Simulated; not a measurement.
Input of a run:

File input.yaml:

```yaml
crystal:
  lattice:
    - [-2.0185, 2.0185, 6.5305]
    - [2.0185, -2.0185, 6.5305]
    - [2.0185, 2.0185, -6.5305]
  atoms:
    - { symbol: Ba, position: [0.0, 0.0, 0.0] }
    - { symbol: Mn, position: [0.25, 0.75, 0.5], spin: 4.0 }
    - { symbol: Mn, position: [0.75, 0.25, 0.5], spin: 4.0 }
    - { symbol: P, position: [0.643, 0.643, 0.0] }
    - { symbol: P, position: [0.357, 0.357, 0.0] }
hamiltonian:
  xc: rpbe
  pseudopotentials: { kind: paw }
  dispersion: d4
magnetization:
  spin_polarized: true
kpoints:
  mp_grid: { grid: [9, 9, 9] }
scf:
  occupations: { method: fermi_dirac, width: 0.05 }
output:
  forces: true
  stress: true
relax:
  f_tol: 0.01
  max_steps: 40
  cell: { stress_tol: 0.05 }
```

Potentials or basis: built-in PAW.

Launch:

```sh
$ dft run input.yaml --threads 2 --pin off --max-ram 5632MiB --backend cpu --events-out ev --progress --plain --runs-dir out
```

(1) What does it give for the site moments?

(2) Estimate the relaxed cell.

## Answers

(1) Ba -0.04; Mn +1.50; P -0.07 μB.

(2) a = 6.910 Å, b = 6.910 Å, c = 6.910 Å, α = 148.47°, β = 148.47°, γ = 45.19°.

Cost: the RPBE+D4 cell relaxation behind this (5 atoms in its input) needed 4.6 min of wall time on 2 threads of Intel Xeon at 2.5 GHz (Skylake/Cascade Lake), with a peak memory of 0.73 GiB. The host was shared, and the program was a development build.
